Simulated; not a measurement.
Take a crystal in which Tl has been replaced by In on all its sites, with the cell rescaled by a rough guess (in some cases also distorted within its space group) and nothing relaxed:

```
CELL_PARAMETERS angstrom
1.69874 0.98077 5.57795
-1.69874 0.98077 5.57795
0.00000 -1.96153 5.57795
ATOMIC_POSITIONS crystal
Na 0.50000 0.50000 0.50000
In 0.00000 0.00000 0.00000
O 0.25000 0.25000 0.25000
O 0.75000 0.75000 0.75000
```

Theory: DFT PBEsol, scalar-relativistic, plane waves, PAW.

Plane waves to 420 eV, a k mesh through Γ of 9×9×9 on the computed 4-atom cell and Gaussian smearing (0.02 eV); no spin polarisation.

Q: What pressure does the cell carry?

A: The pressure is -15.4 GPa (positive in compression), so the cell would contract.

Q: Is it a metal on this mesh?

A: No: the gap is 1.15 eV, the least direct gap 1.29 eV.

Q: What is its energy against the elements in their standard states?

A: -1.475 eV/atom at this unrelaxed geometry, with the elements in the same functional.

An odd mesh misses points on the zone edge, so a gap read on it can be too wide.

Time and hardware: 4 timed runs behind this needed 2.2 to 41 s of wall time each, on 1 to 4 threads (processor not recorded). Of these: PBEsol single point, 3 s on one thread. The program was a development build.
